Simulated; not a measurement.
# PtSe2: energy and stress against strain

Aim: for PtSe2, see how energy and stress answer to the strain pattern (1, 0, 0, 0, 0, 0).

The COD entry's cell or inner coordinates are ideal or old and differ from later refinements, so a difference from it is no clean test against experiment.

Program: an electronic-structure code. Level of theory: DFT PBE, scalar-relativistic, plane waves, PAW. These are calculated values, not measurements.

3 further runs of the same task are left out: 1 that didn't finish, 2 set aside as unsound or not needed. Runs told in other sessions of the task aren't counted.

## (1) The system as given

Symmetry: P-3m1, No. 164, trigonal system. Conventional cell: a = 3.752 Å, b = 3.752 Å, c = 6.527 Å, α = 90.00°, β = 90.00°, γ = 120.00°. Pt (site symmetry -3m) is surrounded by 6 Se at 2.53 Å. Around Se (site symmetry 3m) lie 3 Pt at 2.53 Å.

Structure file:

```cif
data_structure
_symmetry_space_group_name_H-M 'P-3m1'
_symmetry_Int_Tables_number 164
_cell_length_a 3.7517
_cell_length_b 3.7517
_cell_length_c 6.5269
_cell_angle_alpha 90.000
_cell_angle_beta 90.000
_cell_angle_gamma 120.000
_cell_volume 79.56
loop_
_atom_site_label
_atom_site_type_symbol
_atom_site_symmetry_multiplicity
_atom_site_Wyckoff_symbol
_atom_site_fract_x
_atom_site_fract_y
_atom_site_fract_z
_atom_site_occupancy
Pt1 Pt 1 a 0.00000 0.00000 0.00000 1
Se1 Se 2 d 0.33333 0.66667 0.20019 1
```

It is the result of an earlier relaxation at this level (volume 26.52 Å³/atom; gap on the mesh: 0.90 eV).

## (2) Zero of energy

Reference values: F = -23462.3698 eV; pressure -0.01 GPa; largest force 0.001 eV/Å; gap on the mesh 0.90 eV. It was computed beforehand with the settings of the runs below.

## (3) Setting up energy and stress against strain

The cell is strained by ε times the Voigt pattern (1, 0, 0, 0, 0, 0) (xx, yy, zz, yz, xz, xy; engineering shear), with fractional coordinates fixed (clamped ions). The stress on the pattern is the sum of the stress components weighted by it, tension positive.

## (4) Point ε = -0.0600

The input, input.yaml:

```yaml
crystal:
  lattice:
    - [3.5265623117, 0.0, 0.0]
    - [-1.7632811559, 3.2490346276, 0.0]
    - [0.0, 0.0, 6.5268785481]
  atoms:
    - { symbol: Pt, position: [0.0, 0.0, 0.0] }
    - { symbol: Se, position: [0.3333333333, 0.6666666667, 0.2001869949] }
    - { symbol: Se, position: [0.6666666667, 0.3333333333, 0.7998130051] }
basis:
  ecutwfc: 420
kpoints:
  mp_grid: { grid: [12, 12, 4] }
hamiltonian:
  xc: pbe
scf:
  occupations: { method: gaussian, width: 0.05 }
output:
  forces: true
  stress: true
  eigenvalues: true
  write_density: true
  write_potential: true
  elf: true
  volumetric_format: npy
```

Launch:

```
$ dft run input.yaml --threads 1 --pin off --max-ram 2560MiB --backend cpu --events-out ev --progress --plain --runs-dir out
```

## (5) Point ε = 0.0450

input.yaml, as its differences from that of step 4:

```diff
@@ -2,4 +2,4 @@
   lattice:
-    - [3.5265623117, 0.0, 0.0]
-    - [-1.7632811559, 3.2490346276, 0.0]
+    - [3.9204868252, 0.0, 0.0]
+    - [-1.9602434126, 3.2490346276, 0.0]
     - [0.0, 0.0, 6.5268785481]
@@ -21,5 +21 @@
   eigenvalues: true
-  write_density: true
-  write_potential: true
-  elf: true
-  volumetric_format: npy
```

## (6) ε = -0.0300

input.yaml, as its differences from that of step 5:

```diff
@@ -2,4 +2,4 @@
   lattice:
-    - [3.9204868252, 0.0, 0.0]
-    - [-1.9602434126, 3.2490346276, 0.0]
+    - [3.6391121727, 0.0, 0.0]
+    - [-1.8195560864, 3.2490346276, 0.0]
     - [0.0, 0.0, 6.5268785481]
```

## (7) Point ε = 0.0150

input.yaml, as its differences from that of step 6:

```diff
@@ -2,4 +2,4 @@
   lattice:
-    - [3.6391121727, 0.0, 0.0]
-    - [-1.8195560864, 3.2490346276, 0.0]
+    - [3.8079369642, 0.0, 0.0]
+    - [-1.9039684821, 3.2490346276, 0.0]
     - [0.0, 0.0, 6.5268785481]
```

## (8) ε = 0.0600

input.yaml, as its differences from that of step 7:

```diff
@@ -2,4 +2,4 @@
   lattice:
-    - [3.8079369642, 0.0, 0.0]
-    - [-1.9039684821, 3.2490346276, 0.0]
+    - [3.9767617557, 0.0, 0.0]
+    - [-1.9883808779, 3.2490346276, 0.0]
     - [0.0, 0.0, 6.5268785481]
```

## (9) At ε = -0.0450

input.yaml, as its differences from that of step 8:

```diff
@@ -2,4 +2,4 @@
   lattice:
-    - [3.9767617557, 0.0, 0.0]
-    - [-1.9883808779, 3.2490346276, 0.0]
+    - [3.5828372422, 0.0, 0.0]
+    - [-1.7914186211, 3.2490346276, 0.0]
     - [0.0, 0.0, 6.5268785481]
```

## (10) Point ε = 0.0300

input.yaml, as its differences from that of step 9:

```diff
@@ -2,4 +2,4 @@
   lattice:
-    - [3.5828372422, 0.0, 0.0]
-    - [-1.7914186211, 3.2490346276, 0.0]
+    - [3.8642118947, 0.0, 0.0]
+    - [-1.9321059474, 3.2490346276, 0.0]
     - [0.0, 0.0, 6.5268785481]
```

## (11) Point ε = -0.0150

input.yaml, as its differences from that of step 10:

```diff
@@ -2,4 +2,4 @@
   lattice:
-    - [3.8642118947, 0.0, 0.0]
-    - [-1.9321059474, 3.2490346276, 0.0]
+    - [3.6953871032, 0.0, 0.0]
+    - [-1.8476935516, 3.2490346276, 0.0]
     - [0.0, 0.0, 6.5268785481]
```

## (12) At ε = 0.0525

input.yaml, as its differences from that of step 11:

```diff
@@ -2,4 +2,4 @@
   lattice:
-    - [3.6953871032, 0.0, 0.0]
-    - [-1.8476935516, 3.2490346276, 0.0]
+    - [3.9486242905, 0.0, 0.0]
+    - [-1.9743121453, 3.2490346276, 0.0]
     - [0.0, 0.0, 6.5268785481]
```

(Steps that only read results are left out.)

What does the calculation give? Wanted: slope of the stress at ε = 0, over ±0.0150.

**Answer**, as computed:

```
                                  quantity    value
slope of the stress at ε = 0, over ±0.0150  174 GPa
```

What this shows: From the stress slope, C11 is about 174 GPa with the ions clamped; letting the atoms relax could not make it stiffer. No sampled point lies below the undisturbed cell. Compression costs more than tension: 58.9 against 45.5 meV/atom at the ends. The gap on the mesh stays between 0.60 and 0.90 eV. These runs have no spin-orbit coupling; with Pt it would split and shift bands. Layers here are held mostly by dispersion, which this level lacks, so their spacing and the stiffness across them are unreliable there.

**Sources of the measured values.**

Angle-resolved photoemission on a single crystal, cleaved in situ and held at 20 K, shows a type-II Dirac point on the Γ–A line. It lies 1.48 eV below the Fermi level at kz = 0.37 c*, where c* = 2π/c, and the cone is strongly tilted along the out-of-plane direction [1].

X-ray photoelectron spectroscopy places the main Pt 4f component, assigned to PtSe₂, at about 72.3 eV in films made by selenising platinum layers 0.5 nm [4] and 5 nm [2] thick. Both spectra also contain smaller contributions from oxides and unreacted metal [2, 4]. A film grown by metal-organic chemical vapour deposition gives 73.3 eV, with C 1s as the charge reference [5]. The two positions differ by 1.0 eV, so the absolute binding energy is less certain than either figure suggests.

Raman spectroscopy at room temperature gives the in-plane Eg mode at about 175 cm⁻¹ and the out-of-plane A1g mode at 205 cm⁻¹ in a bulk crystal [1]. Selenised films give about 176 and 210 cm⁻¹, the Eg mode rising slightly as the film becomes thinner [2]. Rounded positions near 200 and 300 cm⁻¹, given for Eg and A1g in bulk and atomically thin samples [3], conflict with these measurements and should not be used for comparison. Anharmonicity and thermal expansion should put the room-temperature frequencies slightly below those of a static harmonic calculation.

A weaker feature near 230 cm⁻¹ in selenised films is attributed to a longitudinal optical mode by analogy with related layered compounds [2]. In the film from 0.5 nm of platinum it resolves into peaks near 230 and 237 cm⁻¹, assigned jointly to the A2u and Eu longitudinal modes [4].

Low-frequency Raman and coherent phonon spectroscopy follow the layer-breathing modes of films grown by molecular beam epitaxy on ZnO(0001). Through a linear chain model, these yield C33 = 31.8 ± 0.95 GPa and, extrapolated to the bulk, a cross-plane longitudinal sound velocity of 1873 ± 42 m/s [6].

Sources

[1] "Experimental evidence of type-II Dirac fermions in PtSe2" (2017, arXiv:1703.04242)
[2] "High-performance hybrid electronic devices from layered PtSe2 films grown at low temperature" (2016, arXiv:1606.08673)
[3] "Atomically thin noble metal dichalcogenide: a broadband mid-infrared semiconductor" (2018, doi:10.1038/s41467-018-03935-0)
[4] "Raman Characterization of Platinum Diselenide Thin Films" (2015, arXiv:1512.09317)
[5] "Metal-Organic Chemical Vapor Deposition of PtSe2" (2023, arXiv:2301.13709)
[6] "Phonon dynamics and thermal conductivity of PtSe2 thin films: Impact of crystallinity and film thickness on heat dissipation" (2021, arXiv:2111.13395)

Wall-clock times with 3 atoms in the input, where recorded: PBE single point (10 runs), 9.5 to 21 s each on one thread of Intel Xeon Platinum 8259CL (Skylake/Cascade Lake); PBE cell relaxation, 37 s on one thread of Arm Neoverse N1. The times give a sense of scale, and aren't a controlled comparison. The hosts were shared with other jobs. The program was a development build.
